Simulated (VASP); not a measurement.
FePbO3:

```xyz
5
Lattice="3.9475 0.0000 0.0000 0.0000 3.9475 0.0000 0.0000 0.0000 3.9475" Properties=species:S:1:pos:R:3 pbc="T T T"
Pb    0.0000    0.0000    0.0000
Fe    1.9738    1.9738    1.9738
O     0.0000    1.9738    1.9738
O     1.9738    0.0000    1.9738
O     1.9738    1.9738    0.0000
```

Measurements of this composition are mostly on another form, of space group No. 63.

```yaml
Program: VASP 6.6.1
Task: relaxation of cell and atoms
Functional: LDA
Potentials_or_basis: VASP PAW LDA potentials, release 64 (Pb_d, Fe, O)
Cutoff: 600 eV
k_mesh: 4 × 4 × 4
Occupations: fermi-dirac, width 0.05 eV
Spin: collinear spin, ferromagnetic start
Starting_moments: "[0.0, 3.0, 0.0, 0.0, 0.0] μB"
```

At the start: pressure 12.9 GPa; volume 12.30 Å³/atom.

Where does the relaxation end?

Over 22 steps the energy falls by 2563.6 meV/atom and the volume is 10.73 Å³/atom (-12.8 %); space group Pm-3m (No. 221, to 0.05 Å); moment 3.00 μB per cell.

The path:
```
step  energy change (eV)  largest force (eV/Å)  pressure (GPa)  volume (Å³)
   1              0.0000                0.0000           12.85        61.51
   2             -5.9057                0.0000          -14.27        70.73
   3            -10.9633                0.0000          -23.49        65.46
   4            -11.8182                0.0000          -21.61        62.84
   5            -11.9282                0.0000          -20.28        62.00
   6            -11.9654                0.0000          -19.76        61.70
   7            -12.2513                0.0000          -20.32        61.59
   8            -12.2570                0.0000          -20.27        61.54
   9            -12.2652                0.0000          -20.10        61.53
  10            -12.2660                0.0000          -20.07        61.52
  11            -12.2664                0.0000          -20.07        61.52
  12            -12.2665                0.0000          -20.07        61.52
  13            -12.2665                0.0000          -20.07        61.52
  14            -12.2666                0.0000          -20.07        61.52
  15            -12.2666                0.0000          -20.07        61.52
  16            -12.2666                0.0000          -20.07        61.52
  17            -12.2666                0.0000          -20.07        61.51
  18            -12.2666                0.0000          -20.07        61.51
  19            -12.2666                0.0000          -20.07        61.51
  20            -12.6980                0.0000          -10.65        57.12
  21            -12.8155                0.0000           -1.66        54.15
  22            -12.8180                0.0000            0.12        53.65
```

Final structure:
```
CELL_PARAMETERS angstrom
3.77161 0.00000 0.00000
0.00000 3.77161 0.00000
0.00000 0.00000 3.77161
ATOMIC_POSITIONS crystal
Pb 0.00000 0.00000 0.00000
Fe 0.50000 0.50000 0.50000
O 0.00000 0.50000 0.50000
O 0.50000 0.00000 0.50000
O 0.50000 0.50000 0.00000
```

Caveat: the k mesh is coarse (spacing up to 0.40 Å⁻¹), so the values aren't converged; a cell with one magnetic atom can't hold antiferromagnetic order, which such compounds often take.

Timing: the LDA cell relaxation behind this (5 atoms in its input) needed 9.5 min on one MPI rank of Intel Xeon Platinum 8259CL (Skylake/Cascade Lake). Launch command: `mpirun -np 1 vasp_std > vasp.out`. The host was shared with other jobs, which can slow a run.
